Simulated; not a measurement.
A 3-atom cell of ZrSeS (P3m1) from a materials database, relaxed with r2SCAN+rVV10. Space group P3m1 (No. 156), trigonal; a = 3.731 Å, c = 6.027 Å in the conventional setting, 24.22 Å³ an atom. Zr is surrounded by 3 S at 2.56 Å and 3 Se at 2.69 Å; Se is surrounded by 3 Zr at 2.69 Å; S is surrounded by 3 Zr at 2.56 Å.

```yaml
crystal:
  lattice:
    - [3.73077, 0.00000, 0.00000]
    - [-1.86539, 3.23094, 0.00000]
    - [0.00000, 0.00000, 6.02704]
  atoms:
    - { symbol: Zr, position: [0.66667, 0.33333, 0.01278] }
    - { symbol: Se, position: [0.33333, 0.66667, 0.74409] }
    - { symbol: S, position: [0.00000, 0.00000, 0.24313] }
```

3 runs of a PAW code on this cell differ in the functional (and in the settings that go with it). Levels are in eV from each run's valence top; v1 is the last filled band, c1 the first empty one.

Run A, mean stress -3.9 GPa (compression positive):
```
point     v4     v3     v2     v1    c1    c2
    Γ  -2.93  -0.07   0.00   0.00  1.16  1.16
    M  -2.73  -2.67  -2.04  -1.24  0.70  2.74
    K  -3.35  -2.46  -2.10  -1.68  1.82  2.53
```

Run B, mean stress +0.2 GPa (compression positive):
```
point     v4     v3     v2     v1    c1    c2
    Γ  -3.29  -0.08   0.00   0.00  2.04  2.04
    M  -3.02  -2.98  -2.24  -1.39  1.48  3.83
    K  -3.65  -2.75  -2.31  -1.93  2.79  3.50
```

Run C, mean stress +0.2 GPa (compression positive):
```
point     v4     v3     v2     v1    c1    c2
    Γ  -3.37  -0.10   0.00   0.00  2.70  2.70
    M  -3.10  -3.06  -2.30  -1.42  2.14  4.51
    K  -3.74  -2.82  -2.38  -1.99  3.47  4.19
```

Task: Match the runs to LDA, HSE06, PBE0.

Result: A is LDA, B is HSE06, C is PBE0. In order of the gap: LDA 0.51, HSE06 1.31, PBE0 1.97 eV.

The values are computed, spin-unpolarised, and not measurements.

The runs are scalar-relativistic, without spin-orbit coupling.

The stress of a hybrid is loosely converged in these runs.

The meshes of the hybrids are coarse, so their gaps aren't converged to the digits shown.

Timing: 6 timed runs behind this (inputs of 3 atoms) took 7.1 s to 2.1 min of wall time each (median 57 s), on 2 threads of Arm Neoverse V2. Among them: LDA single point, 7.1 s; PBE band structure, 7.6 s; r2SCAN+rVV10 relaxation, 76 s; HSE06 single point, 2 min; PBE0 single point, 2.1 min. Launch command: `dft run input.yaml --threads 2 --pin off --max-ram 2211MiB --backend cpu --events-out ev --progress --plain --runs-dir out`. This isn't a like-for-like benchmark. The hosts were shared, so the times are rough. The program was a development build.
